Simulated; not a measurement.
The system is Te.

```xyz
3
Lattice="4.4540 0.0000 0.0000 -2.2270 3.8573 0.0000 0.0000 0.0000 5.9240" Properties=species:S:1:pos:R:3 pbc="T T T"
Te    1.6279    2.8197    0.0000
Te   -0.5991    1.0376    3.9493
Te    1.1981    0.0000    1.9747
```

```yaml
Program: an electronic-structure code
Task: relaxation of cell and atoms
Functional: RPBE
Dispersion: D3(BJ)
Potentials_or_basis: built-in PAW
Cutoff: "420 eV (not typed: the program's choice for these potentials)"
k_mesh: 7 × 7 × 5
Occupations: fermi-dirac, width 0.05 eV
Spin: no spin polarisation
```

At the start: volume 33.93 Å³/atom.

Task: How do energy, volume and symmetry change on relaxing?

Result: It ends after 16 steps and the volume is 20.40 Å³/atom (-39.9 %); space group R-3m (No. 166, to 0.05 Å).

The path:
| step | energy change (eV) | largest force (eV/Å) | volume (Å³) |
| --- | --- | --- | --- |
| 1 | 0.0000 | 0.1454 | 101.78 |
| 2 | -0.7770 | 0.7934 | 87.53 |
| 3 | -1.2459 | 0.4307 | 77.12 |
| 4 | -1.4610 | 0.3053 | 73.08 |
| 5 | -1.6889 | 0.1923 | 71.46 |
| 6 | -1.9897 | 0.0655 | 67.90 |
| 7 | -2.0958 | 0.0161 | 63.39 |
| 8 | -2.2093 | 0.0068 | 62.90 |
| 9 | -2.3279 | 0.0207 | 59.56 |
| 10 | -2.3331 | 0.0497 | 61.95 |
| 11 | -2.3490 | 0.0031 | 60.82 |
| 12 | -2.3494 | 0.0002 | 61.05 |
| 13 | -2.3495 | 0.0000 | 61.01 |
| 14 | -2.3670 | 0.0000 | 61.01 |
| 15 | -2.3683 | 0.0011 | 61.19 |
| 16 | -2.3683 | 0.0011 | 61.19 |

Final structure:
```
Te
1.0
     3.11720    0.00000    0.00000
    -1.55860    2.69957    0.00000
     0.00000    0.00000    7.27187
Te
3
Cartesian
  1.0389 1.7994 0.0000
  -0.5197 0.9001 4.8479
  1.0394 0.0000 2.4240
```

Caveat: the volume moved by over 15 %; the plane-wave basis is chosen anew once the cell has moved, so the energies of steps on either side of that aren't comparable; the volume moved by -40 % from the deposited cell, more than functionals usually miss; the PAW data sets come from PBE, with cores solved anew for the run's functional, which leaves a small shift of forces and pressure.

Cost: the RPBE+D3(BJ) cell relaxation behind this (3 atoms in its input) needed 77 s of wall time on 2 threads of Intel Xeon at 2.5 GHz (Skylake/Cascade Lake), with a peak memory of 0.41 GiB. Command: `dft run input.yaml --threads 2 --pin off --max-ram 5632MiB --backend cpu --events-out ev --progress --plain --runs-dir out`. The host was shared with other jobs. The program was a development build.
